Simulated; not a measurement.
# MoS2: the cost of one run

Method: DFT r2SCAN, scalar-relativistic, plane waves, PAW, and further levels as typed in the inputs.

## 1. Starting point

Symmetry: P6_3/mmc, No. 194, hexagonal system. Conventional cell: a = 3.169 Å, b = 3.169 Å, c = 12.324 Å, α = 90.00°, β = 90.00°, γ = 120.00°. Around Mo (site symmetry -6m2) lie 6 S at 2.41 Å. Around S (site symmetry 3m) lie 3 Mo at 2.41 Å.

Structure file:

```
CELL_PARAMETERS angstrom
3.16900 0.00000 0.00000
-1.58450 2.74443 0.00000
0.00000 0.00000 12.32400
ATOMIC_POSITIONS crystal
Mo 0.33333 0.66667 0.25000
Mo 0.66667 0.33333 0.75000
S 0.33333 0.66667 0.62300
S 0.66667 0.33333 0.12300
S 0.33333 0.66667 0.87700
S 0.66667 0.33333 0.37700
```

The structure rests on an entry of the Crystallography Open Database; cell or positions may have been set otherwise for this series.

## 2. Single point: MoS2, no spin

Contents of input.yaml:

```yaml
crystal:
  lattice:
    - [3.169, 0.0, 0.0]
    - [-1.5845, 2.7444345046, 0.0]
    - [0.0, 0.0, 12.324]
  atoms:
    - { symbol: Mo, position: [0.3333333333, 0.6666666667, 0.25] }
    - { symbol: Mo, position: [0.6666666667, 0.3333333333, 0.75] }
    - { symbol: S, position: [0.3333333333, 0.6666666667, 0.623] }
    - { symbol: S, position: [0.6666666667, 0.3333333333, 0.123] }
    - { symbol: S, position: [0.3333333333, 0.6666666667, 0.877] }
    - { symbol: S, position: [0.6666666667, 0.3333333333, 0.377] }
scf:
  occupations: { method: fixed }
output:
  forces: false
  stress: false
  eigenvalues: true
  eigenstates:
    kpoints:
      - [0.3333333333333, 0.3333333333333, 0]
      - [0, 0, 0]
      - [0.3333333333333, 0.3333333333333, 0.5]
    e_range: [-2.5, 3]
  write_density: true
  write_potential: true
  elf: true
  volumetric_format: npy
kpoints:
  mp_grid: { grid: [9, 9, 2] }
hamiltonian:
  xc: r2scan
```

The run is started by

```
$ dft run input.yaml --threads 8 --pin off --max-ram 32768MiB --backend cpu --events-out ev --progress --plain --runs-dir out
```

**Question.** How long does this run take on 8 threads of Arm Neoverse V1, shared host, and how much memory does it need?

About 2.1 s, with a peak of 0.74 GiB.
